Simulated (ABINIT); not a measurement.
Runs of ABINIT 10.8.3 (patched build) on HfS3. The structure is monoclinic, space group P2_1/m (No. 11). The conventional cell has a = 5.134 Å, b = 3.599 Å, c = 9.169 Å, α = 90.00°, β = 97.56°, γ = 90.00°. Around Hf (site symmetry m) lie 8 S at 2.58 to 2.72 Å. Around S (site symmetry m) lie 1 S at 2.07 Å. S (site symmetry m) has 4 Hf at 2.58 to 2.72 Å as nearest neighbours. Around S (site symmetry m) lie 1 S at 2.07 Å. The cell is a database's computed one.

| task | level | potentials or basis | cell | k mesh | cutoff (eV) | cell freedom (optcell) | cutoff smearing ecutsm (Ha) | optimiser (ionmov) | force stop (Ha/bohr) | fine-grid cutoff | mesh quality | gap on the mesh (eV) | pressure (GPa) | relaxed volume (Å³/atom) | largest force (eV/Å) |
| --- | --- | --- | --- | --- | --- | --- | --- | --- | --- | --- | --- | --- | --- | --- | --- |
| relaxation of cell and atoms | LDA | JTH PAW LDA v2.0 | relaxed | 4 × 5 × 2 | 544 | 2 | 0.5 | 2 | 0.0005 | 1088.46 eV | not flagged | 0.82 | 0.0 | 19.24 | 0.02 |
| relaxation of cell and atoms | PBEsol | JTH PAW PBE v2.0 | relaxed | 3 × 4 × 2 | 544 | 2 | 0.5 | 2 | 0.0005 | 1088.46 eV | coarse | 0.96 | 0.0 | 20.18 | 0.01 |
| single point | PBE | JTH PAW PBE v2.0 | as given | 5 × 7 × 3 | 544 | - | - | - | - | 1088.46 eV | not flagged | (c) | (a) | - | 0.39 |
| band structure | r2SCAN | JTH PAW PBE v2.0 | as given | 4 × 5 × 2 | 653 | - | - | - | - | 1251.72 eV | not flagged | 1.48 | 0.7 | - | (b) |

Alike in all rows: no spin polarisation; smearing fermi-dirac 0.05 eV.

Problem. Fill in the values left out.

Solution. (a) 1.7; (b) 0.19; (c) 1.12.

Caveats: some runs use coarse meshes; spin-orbit coupling is left out, which moves the levels of the heavy elements; an odd mesh through Γ misses points on the zone boundary, where band edges often lie (some runs); the PAW data sets were made with another functional, which shifts forces and pressure a little (some runs); this functional lacks dispersion, which binds the layers, so the pressure and a relaxed spacing across them are unreliable (some runs).

A k mesh can miss the band edges, and the runs leave out spin-orbit coupling on Hf.

Wall time of the runs with 8 atoms in the input: PBE single point, 4.8 min on one thread; PBEsol cell relaxation, 6 min on 4 MPI ranks; LDA cell relaxation, 14 min on 4 MPI ranks; r2SCAN band structure, 24 min on 4 MPI ranks. They ran on Arm Neoverse V2. Launch command of the longest: `mpirun --bind-to none -np 4 abinit run.abi > log 2>&1`. This isn't a like-for-like benchmark. The hosts were shared with other jobs.
